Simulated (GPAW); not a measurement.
As:

```
As
1.0
     2.70368    0.00000    0.00000
     0.00000    2.70368    0.00000
     0.00000    0.00000    2.70368
As
1
Cartesian
  1.3518 1.3518 1.3518
```

This isn't the form of As at room conditions, which is rhombohedral.

```yaml
Program: GPAW 26.7.0
Task: relaxation of cell and atoms
Functional: LDA
Potentials_or_basis: the program's PAW data sets (release 1.2.1) made for this functional
Cutoff: 600 eV
Basis: pw
k_mesh: 10 × 10 × 10
Occupations: fermi-dirac, width 0.05 eV
Spin: no spin polarisation
```

At the start: pressure -3.1 GPa; volume 19.76 Å³/atom.

Q: How do energy, volume and symmetry change on relaxing?

A: Over 3 steps the energy falls by 6.6 meV/atom and the volume is 19.07 Å³/atom (-3.5 %); space group Pm-3m (No. 221, to 0.05 Å).

The path:
| step | energy change (eV) | largest force (eV/Å) | pressure (GPa) | volume (Å³) |
| --- | --- | --- | --- | --- |
| 1 | 0.0000 | 0.0000 | -3.08 | 19.76 |
| 2 | -0.0047 | 0.0000 | -1.69 | 19.44 |
| 3 | -0.0066 | 0.0000 | 0.07 | 19.07 |

Final structure:
```
As
1.0
     2.67189    0.00000    0.00000
     0.00000    2.67189    0.00000
     0.00000    0.00000    2.67189
As
1
Cartesian
  1.3359 1.3359 1.3359
```

Caveat: the real-space grid changes only in steps as the cell moves.

Time and hardware: the LDA cell relaxation behind this took 9.4 s of wall time on one thread of Arm Neoverse V2. The host was shared with other jobs.
